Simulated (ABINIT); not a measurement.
Crystal: BaO.

```
CELL_PARAMETERS angstrom
0.00000 2.75000 2.75000
2.75000 0.00000 2.75000
2.75000 2.75000 0.00000
ATOMIC_POSITIONS crystal
Ba 0.00000 0.00000 0.00000
O 0.50000 0.50000 0.50000
```

Base run:

| Property | Result |
| --- | --- |
| Program | ABINIT 10.8.3 (patched build) |
| Functional | PBE |
| Potentials or basis | PseudoDojo NC SR PBE v0.4.1 standard |
| Cutoff | 952 eV |
| k mesh | 6 × 6 × 6 |
| Occupations | fixed |
| Spin | no spin polarisation |

Its results: band gap on the k mesh 1.94 eV, direct.

**Question.** The run is repeated on the same cell with these changes: functional from PBE to HSE06. What comes out?

**Answer.** Band gap on the k mesh 3.13 eV, direct.

HSE06 gives the wider gap, since exact exchange removes part of the self-interaction.

Caveats: this release of the barium file is off; spin-orbit coupling is left out, which moves the levels of the heavy elements; Libxc's HSE differs a little from that of other programs (some runs).

A k mesh can miss the band edges.

Wall times with 2 atoms in the input: PBE single point, 4.4 s; HSE06 single point, 43 min. They ran on 8 MPI ranks of Arm Neoverse V1. Launch command: `mpirun --bind-to none -np 8 abinit run.abi > log 2>&1`. Each time covers all that its run computed. The hosts were shared, so the times are rough.
